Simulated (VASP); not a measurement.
VO2, 3 atoms in the cell. The typed cell holds 3 atoms: a = 2.943 Å, b = 2.943 Å, c = 5.048 Å, α = 105.22°, β = 105.22°, γ = 62.81°. The cell comes from a database or a generator and needn't be the stable form of this composition. The cell isn't the ideal one: atoms moved at random, drawn with an rms of 0.05 Å.

```yaml
Program: VASP 6.6.1
Task: single point
Functional: PBE
Potentials_or_basis: VASP PAW PBE potentials, release 64 (V_sv, O)
Cutoff: 520 eV
k_mesh: 10 × 10 × 6
Occupations: fermi-dirac, width 0.05 eV
Spin: collinear spin, ferromagnetic start
Starting_moments: "[2.0, 0.0, 0.0] μB"
Further_INCAR_settings: ALGO = Normal; EDIFF = 1e-07; NBANDS = 24
```

Potentials or basis: VASP PAW PBE potentials, release 64 (V_sv, O).

The run is started by

```sh
$ cat potpaw_PBE.64/V_sv/POTCAR potpaw_PBE.64/O/POTCAR > POTCAR
$ mpirun -np 1 vasp_std > vasp.out
```

Hardware: 1 thread of Intel(R) Xeon(R) Platinum 8488C (Sapphire Rapids), with other jobs on the host.

Task: Estimate the wall time of this run.

Result: Run time: 4.8 min on 1 thread of Intel(R) Xeon(R) Platinum 8488C (Sapphire Rapids) (shared host), peak memory 0.46 GiB. Counts: scf iterations 19, k points 304.
